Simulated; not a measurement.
**MgS (Niningerite): the effect of functional**

MgS (Niningerite):

```
CELL_PARAMETERS angstrom
0.00000 2.60165 2.60165
2.60165 0.00000 2.60165
2.60165 2.60165 0.00000
ATOMIC_POSITIONS crystal
S 0.50000 0.50000 0.50000
Mg 0.00000 0.00000 0.00000
```

Alike in all runs:

- Program: an electronic-structure code
- Task: band structure
- Potentials or basis: all-electron LAPW, scalar-relativistic
- Cutoff: 184 eV (chosen from the basis error)
- Basis error allowed: 0.001 eV/atom
- k mesh: 9 × 9 × 9
- Occupations: fermi-dirac, width 0.05 eV
- Spin: no spin polarisation

```tsv
functional	gap on the mesh (eV)	pressure (GPa)
PBEsol	2.83	-1.0
LDA	2.69	-3.3
r2SCAN	3.59	0.0
PBE	?	?
```

Problem. What does the run with functional PBE give?

Solution. gap on the mesh 2.92 eV; pressure 1.2 GPa.

Caveats: the mesh misses the band edges, which the band path finds closer together.

Time and hardware: 4 timed runs behind this (inputs of 2 atoms) took 6.7 to 8.3 s of wall time each, on one thread of Arm Neoverse V1. The hosts were shared, and the program was a development build.
